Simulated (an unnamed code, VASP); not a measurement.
**CsBr: VASP beside the unnamed code**

INCAR

```
SYSTEM = CsBr
ALGO = Normal
EDIFF = 1E-6
ENCUT = 520
GGA = PE
ISIF = 2
ISMEAR = 0
LASPH = .TRUE.
LCHARG = .FALSE.
LREAL = .FALSE.
LWAVE = .FALSE.
NBANDS = 15
NELM = 80
PREC = Accurate
SIGMA = 0.05
```

KPOINTS

```
k-points
0
G
  6 6 6
  0 0 0
```

File POSCAR:

```
CsBr
1.0
    4.2860000000      0.0750050000      0.0000000000
    0.0750050000      4.2860000000      0.0000000000
    0.0000000000      0.0000000000      4.2860000000
Cs Br
1 1
Direct
    0.0000000000      0.0000000000      0.0000000000
    0.5000000000      0.5000000000      0.5000000000
```

Input for the unnamed code:

```yaml
crystal:
  lattice:
    - [4.286, 0.075005, 0.0]
    - [0.075005, 4.286, 0.0]
    - [0.0, 0.0, 4.286]
  atoms:
    - { symbol: Cs, position: [0.0, 0.0, 0.0] }
    - { symbol: Br, position: [0.5, 0.5, 0.5] }
basis:
  ecutwfc: 420
kpoints:
  mp_grid: { grid: [6, 6, 6] }
hamiltonian:
  xc: pbe
scf:
  occupations: { method: gaussian, width: 0.05 }
output:
  forces: true
  stress: true
  eigenvalues: true
```

Change from the starting cell: strain +0.0350 x Voigt [0, 0, 0, 0, 0, 1], atoms carried along.

Alike in both runs: task single point; functional PBE; k mesh 6 × 6 × 6; occupations gaussian, width 0.05 eV; no spin polarisation.

|  | VASP | unnamed code |
| --- | --- | --- |
| version | VASP 6.6.1 | unnamed code |
| potentials or method | VASP PAW PBE potentials, release 64 (Cs_sv, Br) | scalar-relativistic, plane waves, PAW |
| plane-wave cutoff (eV) | 520 | 420 |
| valence electrons in the cell | 16 | 16 |

The unnamed code gave:

```
gap on the k mesh at the Fermi level (eV)       : 4.52
least direct gap on the mesh (eV)               : 4.52
pressure (GPa)                                  : 1.1
largest component of the traceless stress (GPa) : 0.28
```

Question: Estimate VASP's values.

Answer: gap on the k mesh at the Fermi level (eV): 4.51; least direct gap on the mesh (eV): 4.51; pressure (GPa): 1.1; largest component of the traceless stress (GPa): 0.29.

With one functional, cell and mesh, what is left measures potentials, basis and numerics.

Caveats: spin-orbit coupling is left out, which moves the levels of the heavy elements.

How long it took:

- unnamed code: 3.4 s of wall time on 1 thread (processor not recorded), started by `dft run input.yaml --threads 1 --pin off --max-ram 1228MiB --backend cpu --events-out ev --progress --plain --runs-dir out`.

Each run was timed once on a shared host, so it is rough. A run may also have computed things that aren't shown. The unnamed code was a development build.
